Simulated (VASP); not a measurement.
# VO2 (C2/m) in VASP: a series of runs

The runs below take VO2 through single point, with PBE.

Program: VASP 6.6.1. These are calculated values, not measurements. Logs are shortened: lines on timing, memory, paths and dates and some standing lists are left out, and cuts for length are marked.

## 1. Starting point

Symmetry: C2/m, No. 12, monoclinic system. Conventional cell: a = 5.024 Å, b = 3.067 Å, c = 5.048 Å, α = 90.00°, β = 107.92°, γ = 90.00°. V (site symmetry 2/m) is surrounded by 6 O at 1.89 to 2.02 Å. O (site symmetry m) has 3 V at 1.89 to 2.02 Å as nearest neighbours.

The cell comes from a database or a generator and needn't be the stable form of this composition.

## 2. Single point, PBE, collinear spin, ferromagnetic start

File INCAR:

```
SYSTEM = VO2
  PREC = Accurate
  ENCUT = 520
  EDIFF = 1E-7
  ISMEAR = 0
  SIGMA = 0.1
  LREAL = .FALSE.
  LASPH = .TRUE.
  NELM = 150
  ALGO = Fast
  ISIF = 2
  LWAVE = .FALSE.
  LCHARG = .FALSE.
  ISPIN = 2
  MAGMOM = 2 0 0
  LORBIT = 11
  LMAXMIX = 4
  GGA = PE
  NBANDS = 24
```

File KPOINTS:

```
Automatic mesh
0
G
  10 10 6
  0 0 0
```

File POSCAR:

```
VO2
2.9432
    0.853518279424     -0.521064487633      0.000000000000
    0.853518279424      0.521064487633      0.000000000000
   -0.527625713509      0.000000000000      1.631975061158
V O
1 2
Direct
    0.0000000000      0.0000000000      0.0000000000
    0.2616710000      0.2616710000      0.7989200000
    0.7383290000      0.7383290000      0.2010800000
```

Potentials or basis: VASP PAW PBE potentials, release 54 (V_sv, O).

Launch:

```bash
cat potpaw_PBE.54/V_sv/POTCAR potpaw_PBE.54/O/POTCAR > POTCAR
mpirun -np 1 vasp_std > vasp.out
```

OUTCAR:

```text
SYSTEM = VO2
   PREC = Accurate
   ENCUT = 520
   EDIFF = 1E-7
   ISMEAR = 0
   LREAL = .FALSE.
   LASPH = .TRUE.
   NELM = 150
   ISIF = 2
   ISPIN = 2
   LORBIT = 11
   GGA = PE

 ion  position               nearest neighbor table
   1  0.000  0.000  0.000-   2 1.89   3 1.89   3 2.02   3 2.02   2 2.02   2 2.02
   2  0.262  0.262  0.799-   1 1.89   1 2.02   1 2.02
   3  0.738  0.738  0.201-   1 1.89   1 2.02   1 2.02

  LATTYP: Found a base centered monoclinic cell.
 ALAT       =     5.0241500000
 B/A-ratio  =     0.6104901327
 C/A-ratio  =     1.0047515682
 COS(beta)  =    -0.3076269909

  Lattice vectors:

 A1 = (   2.5120750000,  -1.5335970000,   0.0000000000)
 A2 = (   2.5120750000,   1.5335970000,   0.0000000000)
 A3 = (  -1.5529080000,   0.0000000000,   4.8032290000)

Analysis of symmetry for initial positions (statically):
=====================================================================
 Subroutine PRICEL returns:
 Original cell was already a primitive cell.

 Routine SETGRP: Setting up the symmetry group for a
 base centered monoclinic supercell.

 Subroutine GETGRP returns: Found  4 space group operations
 (whereof  4 operations were pure point group operations)
 out of a pool of  4 trial point group operations.

The static configuration has the point symmetry C_2h.

Analysis of symmetry for dynamics (positions and initial velocities):
=====================================================================
 Subroutine PRICEL returns:
 Original cell was already a primitive cell.

 Routine SETGRP: Setting up the symmetry group for a
 base centered monoclinic supercell.

 Subroutine GETGRP returns: Found  4 space group operations
 (whereof  4 operations were pure point group operations)
 out of a pool of  4 trial point group operations.

The dynamic configuration has the point symmetry C_2h.

Analysis of structural, dynamic, and magnetic symmetry:
=====================================================================
 Subroutine PRICEL returns:
 Original cell was already a primitive cell.

 Routine SETGRP: Setting up the symmetry group for a
 base centered monoclinic supercell.

 Subroutine GETGRP returns: Found  4 space group operations
 (whereof  4 operations were pure point group operations)
 out of a pool of  4 trial point group operations.

The overall configuration has the point symmetry C_2h.

 Subroutine INISYM returns: Found  4 space group operations
 (whereof  4 operations are pure point group operations),
 and found     1 'primitive' translations

----------------------------------------------------------------------------------------

                                     Primitive cell

  volume of cell :      37.0090

  direct lattice vectors                    reciprocal lattice vectors
     2.512075000 -1.533597000  0.000000000     0.199038643 -0.326030893  0.064350191
     2.512075000  1.533597000  0.000000000     0.199038643  0.326030893  0.064350191
    -1.552908000  0.000000000  4.803229000     0.000000000  0.000000000  0.208193280

  length of vectors
     2.943202433  2.943202433  5.048022591     0.387367361  0.387367361  0.208193280

  position of ions in fractional coordinates (direct lattice)
     0.000000000  0.000000000  0.000000000
     0.261671000  0.261671000  0.798920000
     0.738329000  0.738329000  0.201080000

  ion indices of the primitive-cell ions
   primitive index   ion index
                 1           1
                 2           2
                 3           3

----------------------------------------------------------------------------------------

 KPOINTS: Automatic mesh

Automatic generation of k-mesh.
 Grid dimensions read from file:
 generate k-points for:   10   10    6

 Generating k-lattice:

  Cartesian coordinates                     Fractional coordinates (reciprocal lattice)
     0.019903864 -0.032603089  0.006435019     0.100000000  0.000000000 -0.000000000
     0.019903864  0.032603089  0.006435019     0.000000000  0.100000000 -0.000000000
     0.000000000  0.000000000  0.034698880     0.000000000  0.000000000  0.166666667

  Length of vectors
     0.038736736  0.038736736  0.034698880

  Shift w.r.t. Gamma in fractional coordinates (k-lattice)
     0.000000000  0.000000000  0.000000000

 Subroutine IBZKPT returns following result:
 ===========================================

 Found    172 irreducible k-points:

 Following reciprocal coordinates:
            Coordinates               Weight
  0.000000  0.000000  0.000000      1.000000
  0.100000 -0.000000 -0.000000      4.000000
  0.200000 -0.000000 -0.000000      4.000000
  0.300000  0.000000  0.000000      4.000000
  0.400000  0.000000 -0.000000      4.000000
  0.500000  0.000000 -0.000000      2.000000
[... 16 lines left out ...]
  0.300000  0.300000  0.000000      2.000000
  0.400000  0.300000 -0.000000      4.000000
 [... further k-points ...]
   k-points           NKPTS =    172   k-points in BZ     NKDIM =    172   number of bands    NBANDS=     24
   number of dos      NEDOS =    301   number of ions     NIONS =      3
   total plane-waves  NPLWV =  23040
   dimension x,y,z NGX =    24 NGY =   24 NGZ =   40
   dimension x,y,z NGXF=    48 NGYF=   48 NGZF=   80
   ions per type =               1   2
   NGX,Y,Z   is equivalent  to a cutoff of  13.56, 13.56, 13.17 a.u.
   NGXF,Y,Z  is equivalent  to a cutoff of  27.11, 27.11, 26.35 a.u.
 SYSTEM =  VO2
   PREC   = accura    normal or accurate (medium, high low for compatibility)
   ISTART =      0    job   : 0-new  1-cont  2-samecut
   ICHARG =      2    charge: 1-file 2-atom 10-const
   ISPIN  =      2    spin polarized calculation?
   LNONCOLLINEAR =      F non collinear calculations
   LSORBIT =      F    spin-orbit coupling
   LASPH  =      T    aspherical Exc in radial PAW
   ENCUT  =  520.0 eV  38.22 Ry    6.18 a.u.   5.47  5.47  9.39*2*pi/ulx,y,z
   NELM   =    150;   NELMIN=  2; NELMDL= -5     # of ELM steps
   EDIFF  = 0.1E-06   stopping-criterion for ELM
   LREAL  =      F    real-space projection
   EDIFFG = 0.1E-05   stopping-criterion for IOM
   NSW    =      0    number of steps for IOM
   IBRION =     -1    ionic relax: 0-MD 1-quasi-New 2-CG
   NFREE  =      0    steps in history (QN), initial steepest desc. (CG)
   ISIF   =      2    stress and relaxation
   ISYM   =      2    0-nonsym 1-usesym 2-fastsym
   POTIM  = 0.5000    time-step for ionic-motion
   TEBEG  =    0.0;   TEEND  =   0.0 temperature during run
   PSTRESS=    0.0 pullay stress
   NELECT =      25.0000    total number of electrons
   NUPDOWN=      -1.0000    fix difference up-down
   EMIN   =  10.00;   EMAX   =-10.00  energy-range for DOS
   EFERMI =   0.00;   METHOD = LEGACY
   ISMEAR =     0;   SIGMA  =   0.10  broadening in eV -4-tet -1-fermi 0-gaus
   EFERMI_NEDOS =   21; number of points for ismear=-14 and -15
   IALGO  =     68    algorithm
   IMIX   =      4    mixing-type and parameters
     AMIX     =   0.40;   BMIX     =  1.00
     AMIX_MAG =   1.60;   BMIX_MAG =  1.00
  volume/ion in A,a.u.               =      12.34        83.25
  Fermi-wavevector in a.u.,A,eV,Ry     =   1.436434  2.714467 28.073495  2.063344
  Thomas-Fermi vector in A             =   2.555623
   LORBIT       =     11    0 simple, 1 ext, 2 COOP (PROOUT), +10 PAW based schemes
   GGA     = PE    functional components
   LHFCALC =     F    Hartree Fock is set to
   AEXX    =    0.0000 exact exchange contribution
   IVDW    =     0    specifies the selected vdW correction
   LEPSILON=     F    determine dielectric tensor
   LRPA    =     F    only Hartree local field effects (RPA)
 spin polarized calculation
 RMM-DIIS sequential band-by-band and
 Gauss-broadening in eV      SIGMA  =   0.10
  energy-cutoff  :      520.00
  volume of cell :       37.01
 maximum number of plane-waves:      1017
 NGX is ok and might be reduce to    24
   NGX = 11   NGY = 11   NGZ = 19

 number of electron      24.9999994 magnetization       1.0000015

 Free energy of the ion-electron system (eV)
  ---------------------------------------------------
  ext. energy  EPLUGINS =         0.00000000
  ---------------------------------------------------
  free energy    TOTEN  =       -25.42996035 eV

  energy without entropy =      -25.41993763  energy(sigma->0) =      -25.42494899

 E-fermi :   3.6733     XC(G=0): -10.2001

 val. band max:        3.6720314604   @ k =  -0.1000  -0.4000   0.1667
 cond. band min:       3.6749031464   @ k =  -0.1000  -0.3000   0.1667
 fundamental gap:      0.0028716860
 Fermi energy:         3.6732546347

 spin component 1

 k-point     1 :       0.0000    0.0000    0.0000
  band No.  band energies     occupation
      1     -62.4190      1.00000
      2     -36.2434      1.00000
      3     -36.0858      1.00000
      4     -36.0719      1.00000
      5     -15.9080      1.00000
      6     -13.9995      1.00000
[... 16 lines left out ...]
     23      22.9785      0.00000
     24      25.2094      0.00000
[... 598 lines left out ...]
      2     -36.4463      1.00000
      3     -36.1500      1.00000
      4     -36.0990      1.00000
      5     -14.7330      1.00000
      6     -14.5046      1.00000
[... 16 lines left out ...]
     23      22.1740      0.00000
     24      23.2241      0.00000

 [... further k-points ...]

 spin component 2

 k-point     1 :       0.0000    0.0000    0.0000
  band No.  band energies     occupation
      1     -61.3291      1.00000
      2     -35.4790      1.00000
      3     -34.9108      1.00000
      4     -34.7775      1.00000
      5     -15.9353      1.00000
      6     -14.0573      1.00000
[... 16 lines left out ...]
     23      23.3769      0.00000
     24      25.4294      0.00000
[... 598 lines left out ...]
      2     -35.7090      1.00000
      3     -34.9963      1.00000
      4     -34.7696      1.00000
      5     -14.7770      1.00000
      6     -14.5551      1.00000
[... 16 lines left out ...]
     23      22.3444      0.00000
     24      23.4426      0.00000

 [... further k-points ...]

------------------------ aborting loop because EDIFF is reached ----------------------------------------

  FORCE on cell =-STRESS in cart. coord.  units (eV):
  Direction    XX          YY          ZZ          XY          YZ          ZX
  --------------------------------------------------------------------------------------
  -------------------------------------------------------------------------------------
  Total       -1.5416923     -2.3709393     -0.6283285      0.0000000      0.0000000     -0.3979024
  in kB      -66.7422986   -102.6417115    -27.2013329      0.0000000      0.0000000    -17.2258232
  external PRESSURE =     -65.5284477 kB  Pullay stress =       0.0000000 kB

 VOLUME and BASIS-vectors are now :
 -----------------------------------------------------------------------------
  energy-cutoff  :      520.00
  volume of cell :       37.01
      direct lattice vectors                 reciprocal lattice vectors
     2.512075000 -1.533597000  0.000000000     0.199038643 -0.326030893  0.064350191
     2.512075000  1.533597000  0.000000000     0.199038643  0.326030893  0.064350191
    -1.552908000  0.000000000  4.803229000     0.000000000  0.000000000  0.208193280

 POSITION                                       TOTAL-FORCE (eV/Angst)
 -----------------------------------------------------------------------------------
      0.00000      0.00000      0.00000        -0.000000      0.000000     -0.000000
      0.07403      0.00000      3.83740         0.214904      0.000000      0.410927
      3.39722      0.00000      0.96583        -0.214904      0.000000     -0.410927
 -----------------------------------------------------------------------------------
    total drift:                                0.000000      0.000000     -0.000000

  FREE ENERGIE OF THE ION-ELECTRON SYSTEM (eV)
  ---------------------------------------------------
  free  energy   TOTEN  =       -25.4299603533 eV

  energy  without entropy=      -25.4199376345  energy(sigma->0) =      -25.42494899

 total charge

# of ion       s       p       d       tot
------------------------------------------
    1        2.260   6.299   2.883  11.442
    2        1.579   3.418   0.000   4.997
    3        1.579   3.418   0.000   4.997
--------------------------------------------------
tot          5.418  13.134   2.883  21.435

 magnetization (x)

# of ion       s       p       d       tot
------------------------------------------
    1        0.013   0.007   1.017   1.037
    2       -0.001  -0.045   0.000  -0.046
    3       -0.001  -0.045   0.000  -0.046
--------------------------------------------------
tot          0.011  -0.083   1.017   0.946
```

Wall time 5.2 min (1 thread of Intel Xeon Platinum 8259CL at 2.50GHz (Skylake/Cascade Lake), shared host); peak memory 0.34 GiB.

What came out:

* Free energy: -25.4300 eV
* Pressure: -6.6 GPa
* Largest force: 0.464 eV/Å
* Band gap on the k mesh: none (metal or under the smearing width)
* Net moment: 1.00 μB per cell
* Site moments: V +1.04; O -0.05 μB
* Valence electrons inside the program's atomic spheres: V 11.44; O 5.00

Forces in eV/Å, atoms in the order of the input:
```
V    0.000  0.000  0.000
O    0.215  0.000  0.411
O   -0.215  0.000 -0.411
```

Caveat: semilocal functionals often make such compounds metallic where correlation or magnetic order opens a gap, which also shifts bond lengths. With open d or f shells a metallic result of PBE can be an artefact of self-interaction; +U or a hybrid may open a gap.

## 3. Single point, PBE, collinear spin, ferromagnetic start

File run.py:

```python
from ase.calculators.vasp import Vasp
from ase.dft.bandgap import bandgap
from ase.io import read

atoms = read('VO2.xyz')
atoms.set_initial_magnetic_moments([2.0, 0.0, 0.0])
calc = Vasp(
    directory='calc',
    xc='pbe',
    pp='PBE',
    setups='recommended',
    pp_version='54',
    prec='Accurate',
    encut=520,
    ediff=1e-06,
    ismear=0,
    sigma=0.1,
    lreal=False,
    lasph=True,
    nelm=100,
    algo='Fast',
    isif=2,
    lwave=False,
    lcharg=False,
    ispin=2,
    lorbit=11,
    lmaxmix=4,
    kpts=[10, 10, 6],
    gamma=True,
)
atoms.calc = calc

print('energy (eV):', atoms.get_potential_energy())
print('free energy (eV):', atoms.get_potential_energy(force_consistent=True))
print('forces (eV/A):')
print(atoms.get_forces())
print('stress (eV/A^3, Voigt):', atoms.get_stress())
print('Fermi level (eV):', calc.get_fermi_level())
print('moment (muB):', atoms.get_magnetic_moment())
print('site moments (muB):', atoms.get_magnetic_moments())
gap, top, bottom = bandgap(calc)
print('band gap (eV):', gap, 'from (spin, k, band)', top, 'to', bottom)
```

File VO2.xyz:

```xyz
3
Lattice="2.5120750000 -1.5335970000 0.0000000000 2.5120750000 1.5335970000 0.0000000000 -1.5529080000 0.0000000000 4.8032290000" Properties=species:S:1:pos:R:3 pbc="T T T"
V      0.0000000000      0.0000000000      0.0000000000
O      0.0740250953      0.0000000000      3.8373957127
O      3.3972169047      0.0000000000      0.9658332873
```

Potentials or basis: VASP PAW PBE potentials, release 54 (V_sv, O).

Launch:

```bash
python run.py
```

Wall time 4.2 min (1 thread of Intel Xeon Platinum 8259CL at 2.50GHz (Skylake/Cascade Lake), shared host); peak memory 0.3 GiB.

Results (log left out):

| Property | Result |
| --- | --- |
| Free energy | -25.4300 eV |
| Pressure | -6.5 GPa |
| Largest force | 0.464 eV/Å |
| Band gap on the k mesh | none (metal or under the smearing width) |
| Net moment | 1.00 μB per cell |
| Site moments | V +1.04; O -0.05 μB |
| Valence electrons inside the program's atomic spheres | V 11.44; O 5.00 |

Forces on the atoms (eV/Å):
```
V    0.000  0.000  0.000
O    0.215  0.000  0.411
O   -0.215  0.000 -0.411
```

Stress tensor (GPa, compression positive):
```
 -6.67   0.00  -1.73
  0.00 -10.27   0.00
 -1.73   0.00  -2.71
```

Levels at points of the mesh, in eV from the Fermi level:
Spin up:
```
           k point  band 9  band 10  band 11  band 12  band 13  band 14  band 15  band 16  band 17
(0.00, 0.00, 0.00)   -5.75    -2.17    -2.08    -1.97    -0.68    -0.54     1.10     3.54     5.79
(0.50, 0.00, 0.00)   -4.76    -4.07    -3.15    -2.70    -0.22     0.18     0.52     2.86     3.72
(0.50, 0.50, 0.00)   -4.61    -3.71    -3.60    -2.59    -0.61     0.26     0.60     3.35     3.44
(0.00, 0.00, 0.50)   -5.43    -3.02    -2.21    -2.11    -0.67    -0.53     1.12     3.53     3.87
(0.50, 0.00, 0.50)   -4.96    -3.60    -3.22    -2.47    -0.29     0.08     0.50     2.94     3.77
(0.50, 0.50, 0.50)   -4.40    -4.12    -3.52    -2.81    -0.45     0.26     0.61     3.20     3.39
```
Spin down:
| k point | band 8 | band 9 | band 10 | band 11 | band 12 | band 13 | band 14 | band 15 | band 16 | band 17 |
| --- | --- | --- | --- | --- | --- | --- | --- | --- | --- | --- |
| (0.00, 0.00, 0.00) | -5.61 | -5.53 | -2.24 | -2.14 | -2.04 | 0.38 | 0.66 | 2.29 | 3.88 | 5.97 |
| (0.50, 0.00, 0.00) | -4.81 | -4.73 | -3.91 | -3.18 | -2.75 | 0.91 | 1.33 | 1.69 | 3.30 | 4.24 |
| (0.50, 0.50, 0.00) | -4.61 | -4.59 | -3.64 | -3.51 | -2.64 | 0.87 | 1.18 | 1.48 | 3.86 | 3.91 |
| (0.00, 0.00, 0.50) | -5.52 | -5.18 | -3.08 | -2.28 | -2.17 | 0.39 | 0.69 | 2.25 | 3.93 | 7.88 |
| (0.50, 0.00, 0.50) | -4.96 | -4.76 | -3.43 | -3.25 | -2.53 | 0.73 | 1.33 | 1.71 | 3.37 | 4.28 |
| (0.50, 0.50, 0.50) | -4.66 | -4.41 | -3.92 | -3.55 | -2.86 | 1.01 | 1.18 | 1.51 | 3.78 | 3.82 |

Caveat: semilocal functionals often make such compounds metallic where correlation or magnetic order opens a gap, which also shifts bond lengths. With open d or f shells a metallic result of PBE can be an artefact of self-interaction; +U or a hybrid may open a gap.

## 4. The reference run

An earlier run on the cell as given: functional PBE; potentials or basis VASP PAW PBE potentials, release 64 (V_sv, O); cutoff 520 eV; k mesh 10 × 10 × 6; occupations fermi-dirac, width 0.05 eV; collinear spin, ferromagnetic start; starting moments [2.0, 0.0, 0.0] μB.

- Pressure: -6.6 GPa
- Largest force: 0.465 eV/Å
- Band gap on the k mesh: none (metal or under the smearing width)
- Net moment: 1.00 μB per cell
- Site moments: V +1.04; O -0.04 μB
- Valence electrons inside the program's atomic spheres: V 11.44; O 5.00
